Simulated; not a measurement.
MoS2:

```
Mo S
1.0
     3.22746    0.00000    0.00000
    -1.61373    2.79507    0.00000
     0.00000    0.00000    6.31247
Mo S
1 2
Direct
  0.00000 0.00000 0.50000
  0.66667 0.33333 0.74468
  0.33333 0.66667 0.25532
```

Measurements of this composition are mostly on another form, of space group No. 194.

```yaml
Program: an electronic-structure code
Task: relaxation of cell and atoms
Functional: revPBE
Potentials_or_basis: built-in PAW
Cutoff: "420 eV (not typed: the program's choice for these potentials)"
k_mesh: 9 × 9 × 4
Occupations: fermi-dirac, width 0.05 eV
Spin: no spin polarisation
```

At the start: volume 18.98 Å³/atom.

Where does the relaxation end?

It ends after 20 steps and the volume is 26.15 Å³/atom (+37.8 %); space group P-3m1 (No. 164, to 0.05 Å).

Step by step:
| step | energy change (eV) | largest force (eV/Å) | volume (Å³) |
| --- | --- | --- | --- |
| 1 | 0.0000 | 0.3348 | 56.94 |
| 2 | -0.0345 | 0.0228 | 59.88 |
| 3 | -0.0528 | 0.0271 | 62.15 |
| 4 | -0.0612 | 0.1087 | 65.01 |
| 5 | -0.0628 | 0.0553 | 65.82 |
| 6 | -0.0631 | 0.0016 | 66.09 |
| 7 | -0.0695 | 0.0036 | 66.09 |
| 8 | -0.0731 | 0.0040 | 67.78 |
| 9 | -0.0763 | 0.0582 | 70.48 |
| 10 | -0.0770 | 0.0027 | 71.18 |
| 11 | -0.0772 | 0.0436 | 73.69 |
| 12 | -0.0774 | 0.0002 | 73.60 |
| 13 | -0.0775 | 0.0005 | 73.39 |
| 14 | -0.0791 | 0.0002 | 73.39 |
| 15 | -0.0795 | 0.0043 | 74.54 |
| 16 | -0.0796 | 0.0453 | 77.30 |
| 17 | -0.0797 | 0.0007 | 77.42 |
| 18 | -0.0796 | 0.0023 | 78.22 |
| 19 | -0.0796 | 0.0009 | 78.46 |
| 20 | -0.0802 | 0.0008 | 78.46 |

Final structure:
```
Mo S
1.0
     3.21678    0.00000    0.00000
    -1.60839    2.78581    0.00000
     0.00000    0.00000    8.75540
Mo S
1 2
Direct
  0.00000 0.00000 0.50000
  0.66667 0.33333 0.68048
  0.33333 0.66667 0.31952
```

Caveat: the volume moved by over 15 %; the plane-wave basis is chosen anew once the cell has moved, so the energies of steps on either side of that aren't comparable; this functional lacks dispersion, which binds the layers, so the pressure and a relaxed spacing across them are unreliable, and here the layers came unbound; the PAW data sets come from PBE, with cores solved anew for the run's functional, which leaves a small shift of forces and pressure.

Time and hardware: the revPBE cell relaxation behind this (3 atoms in its input) took 58 s on 2 threads of Intel Xeon at 2.5 GHz (Skylake/Cascade Lake), with a peak memory of 0.41 GiB. Launch command: `dft run input.yaml --threads 2 --pin off --max-ram 5632MiB --backend cpu --events-out ev --progress --plain --runs-dir out`. The host was shared, and the program was a development build.
